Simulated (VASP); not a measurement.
AlP:

```
P Al
1.0
     0.00000    2.72550    2.72550
     2.72550    0.00000    2.72550
     2.72550    2.72550    0.00000
P Al
1 1
Direct
  0.75000 0.75000 0.75000
  0.00000 0.00000 0.00000
```

Base run:

```yaml
Program: VASP 6.6.1
Functional: HSE06
Potentials_or_basis: VASP PAW PBE potentials, release 64 (P, Al)
Cutoff: 520 eV
k_mesh: 6 × 6 × 6
Occupations: gaussian, width 0.02 eV
Spin: no spin polarisation
```

Its results: band gap on the k mesh 2.28 eV, indirect (least direct gap 4.29 eV); pressure 1.0 GPa.

Task: The run is repeated on the same cell with these changes: functional from HSE06 to HSE03. What comes out?

Result: Band gap on the k mesh 2.09 eV, indirect (least direct gap 4.08 eV); pressure 1.2 GPa.

Caveats: the PAW data sets were made with another functional, which shifts forces and pressure a little.

Time and hardware: of two timed runs behind this (inputs of 2 atoms), the shorter took 3.6 min of wall time and the longer 3.7 min, on 4 MPI ranks of Intel Xeon Platinum 8488C (Sapphire Rapids). The hosts were shared, so the times are rough.
